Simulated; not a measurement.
# Rb2Te under changes of volume

One of the cells (52.309 Å³/atom); the others are scaled copies at fixed shape and fractional positions:

```xyz
3
Lattice="0.0000 4.2811 4.2811 4.2811 0.0000 4.2811 4.2811 4.2811 0.0000" Properties=species:S:1:pos:R:3 pbc="T T T"
Te    0.0000    0.0000    0.0000
Rb    6.4217    6.4217    6.4217
Rb    2.1406    2.1406    2.1406
```

The cell comes from a database or a generator and needn't be the stable form of this composition.

```yaml
Program: an electronic-structure code
Functional: PBE
Potentials_or_basis: built-in PAW
Cutoff: "420 eV (not typed: the program's choice for these potentials)"
k_mesh: 6 × 6 × 6
Occupations: fermi-dirac, width 0.05 eV
Spin: no spin polarisation
```

```tsv
volume (Å³/atom)	energy over the lowest point (meV/atom)	pressure (GPa)	gap on the mesh (eV)
49.170	11.52	1.0	2.01
50.217	5.88	0.7	1.98
51.263	2.21	0.4	1.94
52.309	0.31	0.2	1.91
53.355	0.00	-0.1	1.88
54.401	?	?	?
55.448	3.50	-0.5	1.81
```

Q: What does the run at 54.401 Å³/atom give?

A: Energy over the lowest point 1.11 meV/atom; pressure -0.3 GPa; gap on the mesh 1.84 eV.

Worked out: A Birch-Murnaghan fit of order 3 (a polynomial in V^(-2/3)) to the other rows has its minimum at 53.05 Å³/atom with B0 = V·E''(V) = 11.4 GPa and B' = 4.5. It gives 1.11 meV/atom at 54.401 Å³/atom, against the run's 1.11, and -dE/dV = -0.3 GPa, against -0.3. A straight line through the other rows of the gap, of slope -1.66 eV per unit of ln V, gives 1.84 eV, against the run's 1.84.

Energies are extrapolated to zero smearing.

Caveats: spin-orbit coupling is left out, which moves the levels of the heavy elements.

A mesh can miss the band edges.

Timing: 7 timed runs behind this (PBE single point; inputs of 3 atoms) took 0.85 to 1.2 s of wall time each (median 0.94 s), on 2 threads of Intel Xeon 6975P-C (Granite Rapids). Launch command: `dft run input.yaml --threads 2 --pin off --max-ram 5120MiB --backend cpu --events-out ev --progress --plain --runs-dir out`. The hosts were shared, and the program was a development build.
